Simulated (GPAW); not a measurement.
Runs of GPAW 26.7.0 on CdSe. Symmetry: F-43m, No. 216, cubic system. Conventional cell: a = 6.141 Å, b = 6.141 Å, c = 6.141 Å, α = 90.00°, β = 90.00°, γ = 90.00°. Cd (site symmetry -43m) has 4 Se at 2.66 Å as nearest neighbours. Se (site symmetry -43m) is surrounded by 4 Cd at 2.66 Å. Measurements of this composition are mostly on another form, of space group No. 186.

| task | level | potentials or basis | spin | cell | k mesh | cutoff (eV) | smearing | maxiter | band path | band points | spin axis theta (degrees) | spin axis phi (degrees) | mesh quality | gap on the mesh (eV) | pressure (GPa) | V0 of scaled cells (Å³/atom) | B0 (GPa) |
| --- | --- | --- | --- | --- | --- | --- | --- | --- | --- | --- | --- | --- | --- | --- | --- | --- | --- |
| band structure | r2SCAN | GPAW PAW data sets (gpaw-data 1.2.1), pw | SOC, no magnetisation | as given | 6 × 6 × 6 | 600 | fermi-dirac 0.05 eV | 150 | GXWKGLUWLK,UX | 80 | 90 | 0 | not flagged | 0.88 | -0.3 | - | - |
| one-shot levels on a semilocal density | TPSS | GPAW PAW data sets (gpaw-data 1.2.1), pw | off | volume scaled by 1.08 | 5 × 5 × 5 | 400 | fermi-dirac 0.001 eV | 150 | - | - | - | - | not flagged | (b) | - | - | - |
| band structure | r2SCAN | GPAW PAW data sets (gpaw-data 1.2.1), pw | off | as given | 8 × 8 × 8 | 600 | fermi-dirac 0.05 eV | 150 | GXWKGLUWLK,UX | 60 | - | - | not flagged | 1.01 | -0.3 | - | - |
| equation of state | WC | PAW data sets generated in the run's folder for this functional, pw | off | as given | 6 × 6 × 6 | 600 | fermi-dirac 0.05 eV | 150 | - | - | - | - | not flagged | - | - | 28.07 | (a) |
| equation of state | RPBE+D4 | the program's PAW data sets (release 1.2.1) made for this functional, pw | off | as given | 6 × 6 × 6 | 600 | fermi-dirac 0.05 eV | 150 | - | - | - | - | not flagged | - | - | 28.46 | 49 |
| relaxation of cell and atoms | BLYP | PAW data sets generated in the run's folder for this functional, pw | off | relaxed | 8 × 8 × 8 | 600 | fermi-dirac 0.05 eV | 150 | - | - | - | - | not flagged | 0.29 | 0.0 | - | - |
| hybrid scf | r2SCAN50 | GPAW PAW data sets (gpaw-data 1.2.1), pw | off | volume scaled by 1.08 | 4 × 4 × 4 | 400 | fermi-dirac 0.001 eV | 40 | - | - | - | - | coarse | 3.62 | - | - | - |
| equation of state | BLYP+D4 | PAW data sets generated in the run's folder for this functional, pw | off | as given | 6 × 6 × 6 | 600 | fermi-dirac 0.05 eV | 150 | - | - | - | - | not flagged | - | - | 28.94 | 48 |

Q: Fill in the values left out.

A: (a) 53; (b) 0.61.

Caveats: some runs use coarse meshes; the PAW data sets were made with another functional, which shifts forces and pressure a little (some runs); spin-orbit coupling was added after a scalar SCF, so levels and gaps hold it while energy, forces, pressure and moments don't (some runs); this program's spin-orbit splittings come out too wide for heavy elements (some runs); energy and the plain gap are those of the semilocal run (some runs); the hybrids' values are one shot on its orbitals and mesh (some runs); the real-space grid changes only in steps as the cell moves (some runs); exact exchange converges slowly with the k mesh, and this mesh is small (some runs).

A k mesh can miss the band edges, and rows without SOC leave out spin-orbit coupling on Cd, Se.

Runs at the PBE level aren't shown here.

Run times: 8 timed runs behind this (inputs of 2 atoms) took 72 s to 55 min of wall time each (median 2 min), on one thread of Arm Neoverse V1 or Intel Xeon Platinum 8259CL (Skylake/Cascade Lake). Of these: BLYP+D4 equation of state, 72 s; WC equation of state, 74 s; RPBE+D4 equation of state, 81 s; BLYP cell relaxation, 1.9 min; r2SCAN band structure (2 runs), 2.2 to 2.3 min each. The times give a sense of scale, and aren't a controlled comparison. The hosts were shared with other jobs, which can slow a run.
